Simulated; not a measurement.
# NaTaO₃: gradients before and after relaxing the atoms

Start: an entry of the Crystallography Open Database (COD), taken as it stands.

Space group Pnma (No. 62); a = 5.5212, b = 7.7890, c = 5.4768 Å.

| site | Wyckoff | site symmetry | x | y | z |
| --- | --- | --- | --- | --- | --- |
| Na | 4c | .m. | 0.5180 | 0.2500 | 0.0023 |
| Ta | 4a | -1 | 0.0000 | 0.0000 | 0.0000 |
| O9 | 4c | .m. | 0.9899 | 0.2500 | 0.9384 |
| O13 | 8d | 1 | 0.2845 | 0.0310 | 0.2143 |

One atom of each set is listed.

Computed with an electronic-structure code: DFT, PBE, plane waves and PAW, scalar-relativistic, 420 eV cutoff, Γ-centred 5×3×5 k-points, Fermi–Dirac smearing 0.02 eV.

The largest force at the start is 0.16 eV/Å. Relaxing the ions at fixed cell moves them by 0.053 Å at most (atom 10, O) and 0.043 Å rms. End positions:

Na (0.5250, 0.2500, 0.0042)
Ta (0.0000, 0.0000, 0.0000)
O9 (0.9857, 0.2500, 0.9296)
O13 (0.2886, 0.0360, 0.2106)

```json
{"site": "Na", "moved (Å)": "0.040", "first shell before": "3 O at 2.42–2.43 Å; also 6 O at 2.63–2.94 Å", "first shell after": "8 O at 2.39–2.72 Å; also 2 O at 3.01–3.11 Å", "V_zz before (10²¹ V/m²)": "0.54", "η before": "0.97"}
{"site": "Ta", "moved (Å)": "0.000", "first shell before": "6 O at 1.98 Å", "first shell after": "6 O at 1.99 Å", "V_zz before (10²¹ V/m²)": "1.59", "η before": "0.67"}
{"site": "O9", "moved (Å)": "0.053", "first shell before": "2 Ta at 1.98 Å, 1 Na at 2.42 Å; also 2 Na at 2.63–2.94 Å", "first shell after": "2 Ta at 1.99 Å, 1 Na at 2.39 Å; also 1 Na at 2.58 Å", "V_zz before (10²¹ V/m²)": "1.40", "η before": "0.26"}
{"site": "O13", "moved (Å)": "0.050", "first shell before": "2 Ta at 1.98 Å, 1 Na at 2.43 Å; also 2 Na at 2.72–2.74 Å", "first shell after": "2 Ta at 1.99 Å, 1 Na at 2.40 Å; also 2 Na at 2.71–2.72 Å", "V_zz before (10²¹ V/m²)": "1.41", "η before": "0.32"}
```

(1) How do the gradients change?

## Answers

(1) 

```tsv
site	V_zz after	η after	change of V_zz
Na	-0.59	0.84	–
Ta	2.16	0.11	+0.57
O9	1.64	0.27	+0.24
O13	1.63	0.31	+0.22
```

The largest change of V_zz along a kept axis is on Ta, from 1.59 to 2.16. In per cent, |V_zz| changes by +36 on Ta, +16 to +17 on O (all sites that start above 0.5, bar those whose gradient vanishes or changes sign or whose main axis turns by over 40°). Where |V_zz| stays above 0.1 and the axes keep their order, η moves most on Ta, from 0.67 to 0.11. On Na the largest principal value lies along another axis in the second run, so the two V_zz can't be compared directly.

Without spin–orbit coupling the gradients at and beside Ta can be off by some per cent, at some sites by more. With these PAW files V_zz is typically within 2 to 3 % of all-electron values, but misses above 10 % occur on Ta.
Before: At this cell the PBE pressure is 6 GPa, so with PBE the cell would grow if it were relaxed.

Timing: of two timed runs behind this (inputs of 20 atoms), the shorter took 26 s of wall time and the longer 78 s, on one thread of Intel Xeon Platinum 8488C (Sapphire Rapids). Launch command: `dft run input.yaml --threads 1 --pin off --max-ram 3072MiB --backend cpu --events-out ev --progress --plain --runs-dir out`. The hosts were shared, so the times are rough. The program was a development build.
